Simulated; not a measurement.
A 3-atom cell of ZnCl2 started from a crystallographic database, relaxed with r2SCAN+rVV10. It is trigonal, R-3m (No. 166); a = 3.535 Å, c = 17.427 Å in the conventional setting, 20.95 Å³ an atom. Around Zn lie 6 Cl at 2.45 Å; around Cl lie 3 Zn at 2.45 Å.

```cif
data_structure
_symmetry_space_group_name_H-M 'P 1'
_symmetry_Int_Tables_number 1
_cell_length_a 6.1571
_cell_length_b 6.1571
_cell_length_c 6.1571
_cell_angle_alpha 33.360
_cell_angle_beta 33.360
_cell_angle_gamma 33.360
_cell_volume 62.85
loop_
_atom_site_label
_atom_site_type_symbol
_atom_site_fract_x
_atom_site_fract_y
_atom_site_fract_z
_atom_site_occupancy
Zn1 Zn 0.00000 0.00000 0.00000 1
Cl1 Cl 0.25512 0.25512 0.25512 1
Cl2 Cl 0.74488 0.74488 0.74488 1
```

The questions ask for values computed with an electronic-structure code on this geometry. No spin polarisation and no zero-point or thermal motion.

Given (8×8×8 mesh): LDA gives an indirect gap of 3.98 eV, from k = (0.328, 0.458, 0.458) to Γ; the least direct gap is 4.07 eV at Γ.

**Question.** What does HSE06 give for the gap (6×6×6 mesh)?

**Answer.** HSE06 gives an indirect gap of 5.85 eV, from k = (0.328, 0.458, 0.458) to Γ; the least direct gap is 5.97 eV at Γ. The gap differs by +1.87 eV from LDA's.

**Question.** Estimate the gap with r2SCAN0 on 6×6×6.

**Answer.** With r2SCAN0 the valence top lies at k = (0.328, 0.458, 0.458) and the conduction bottom at Γ, 7.03 eV higher; the smallest vertical gap, at Γ, is 7.15 eV. The gap differs by +3.05 eV from LDA's.

**Question.** Order these levels by the gap that they give, smallest first.
A. DDH-PBE0
B. LDA
C. r2SCAN
D. PBE0
E. r2SCAN0
F. HSE06

**Answer.** B (3.98 eV), C (4.99 eV), F (5.85 eV), D (6.57 eV), A (6.83 eV), E (7.03 eV).

**Question.** Roughly how does the cost of the LDA run (8×8×8) compare with r2SCAN's (8×8×8)?

**Answer.** About 0.4 times as much (5 core-seconds against 13 core-seconds, on a shared machine).

Where an edge lies off the special points, it is a point of the mesh or the k point where a search put PBE's edge or least direct gap, reused for the other functionals, whose own edges may lie a little apart.

Coordinates of k points refer to the reciprocal vectors of the primitive cell of the runs.

PBE's own run along the path (4.30 eV) came before the search for the edges and missed one, so it isn't listed. Set aside, since their points miss a band edge that the other levels read or their mesh is too coarse: LC-ωPBE.
